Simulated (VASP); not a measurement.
A calculation with VASP 6.6.1 of Zr2Ni (ASE script, structure from a POSCAR):

run.py

```python
from ase.calculators.vasp import Vasp
from ase.dft.bandgap import bandgap
from ase.io import read

atoms = read('POSCAR')
atoms.set_initial_magnetic_moments([0.0, 0.0, 0.0, 0.0, 1.0, 1.0])
calc = Vasp(
    directory='calc',
    xc='rpbe',
    pp='PBE',
    setups='minimal',
    prec='Accurate',
    encut=500,
    ediff=1e-07,
    ismear=0,
    sigma=0.1,
    lreal=False,
    lasph=True,
    nelm=120,
    algo='Normal',
    isif=2,
    lwave=False,
    lcharg=False,
    ispin=2,
    lorbit=11,
    lmaxmix=4,
    kpts=[7, 7, 7],
    gamma=True,
    nbands=47,
)
atoms.calc = calc

print('energy (eV):', atoms.get_potential_energy())
print('free energy (eV):', atoms.get_potential_energy(force_consistent=True))
print('forces (eV/A):')
print(atoms.get_forces())
print('stress (eV/A^3, Voigt):', atoms.get_stress())
print('Fermi level (eV):', calc.get_fermi_level())
print('moment (muB):', atoms.get_magnetic_moment())
print('site moments (muB):', atoms.get_magnetic_moments())
gap, top, bottom = bandgap(calc)
print('band gap (eV):', gap, 'from (spin, k, band)', top, 'to', bottom)
```

The input POSCAR:

```
Zr2Ni
1.0
   -3.2437500000      3.2437500000      2.6328000000
    3.2437500000     -3.2437500000      2.6328000000
    3.2437500000      3.2437500000     -2.6328000000
Zr Ni
4 2
Direct
    0.3359000000      0.1641000000      0.5000000000
    0.8359000000      0.3359000000      0.1718000000
    0.6641000000      0.8359000000      0.5000000000
    0.1641000000      0.6641000000      0.8282000000
    0.2500000000      0.2500000000      0.0000000000
    0.7500000000      0.7500000000      0.0000000000
```

Potentials or basis: VASP PAW PBE potentials, release 64 (Zr_sv, Ni).

Command:

```bash
$ python run.py
```

Write the same calculation in another form: native input, structure from a POSCAR.

As run:

The input INCAR:

```
SYSTEM = Zr2Ni
PREC     = Accurate       ! precision mode
ENCUT    = 500            ! plane-wave cutoff, eV
EDIFF    = 1E-6           ! SCF threshold, eV
ISMEAR   = 0              ! smearing method
SIGMA    = 0.1            ! smearing width, eV
LREAL    = .False.        ! projectors in reciprocal space
LASPH    = .True.         ! aspherical terms in the spheres
NELM     = 120            ! most SCF steps
ALGO     = Fast           ! electronic algorithm
ISIF     = 2              ! what is computed and relaxed
LWAVE    = .False.        ! write WAVECAR
LCHARG   = .False.        ! write CHGCAR
ISPIN    = 2              ! spin polarisation
MAGMOM   = 0 0 0 0 1 1    ! initial moments
LORBIT   = 11             ! projections on sites
LMAXMIX  = 4              ! l up to which the mixer works
GGA      = RP             ! functional
```

The input KPOINTS:

```
Automatic mesh
0
Gamma
  7 7 7
  0 0 0
```

The input POSCAR:

```
Zr2Ni
1.0
   -3.2437500000      3.2437500000      2.6328000000
    3.2437500000     -3.2437500000      2.6328000000
    3.2437500000      3.2437500000     -2.6328000000
Zr Ni
4 2
Direct
    0.3359000000      0.1641000000      0.5000000000
    0.8359000000      0.3359000000      0.1718000000
    0.6641000000      0.8359000000      0.5000000000
    0.1641000000      0.6641000000      0.8282000000
    0.2500000000      0.2500000000      0.0000000000
    0.7500000000      0.7500000000      0.0000000000
```

Potentials or basis: VASP PAW PBE potentials, release 64 (Zr_sv, Ni).

Launch:

```bash
$ cat potpaw_PBE.64/Zr_sv/POTCAR potpaw_PBE.64/Ni/POTCAR > POTCAR
$ mpirun -np 1 vasp_std > vasp.out
```

Both were run:

|  | ASE script, structure from a POSCAR | native input, structure from a POSCAR |
| --- | --- | --- |
| Pressure | 3.0 GPa | 3.0 GPa |
| Largest force | 0.081 eV/Å | 0.083 eV/Å |
| Band gap on the k mesh | none (metal or under the smearing width) | none (metal or under the smearing width) |
| Net moment | 0.00 μB per cell | 0.00 μB per cell |
| Valence electrons inside the program's atomic spheres | Zr 9.83; Ni 9.34 | Zr 9.83; Ni 9.34 |

Keys that steer only the numerical path or the files written may differ.

Caveat: the PAW data sets were made with another functional, which shifts forces and pressure a little.

Run times: of two timed runs behind this (RPBE single point; inputs of 6 atoms), the shorter took 4.7 min of wall time and the longer 10 min, on one MPI rank of Intel Xeon 6975P-C (Granite Rapids). The hosts were shared with other jobs.
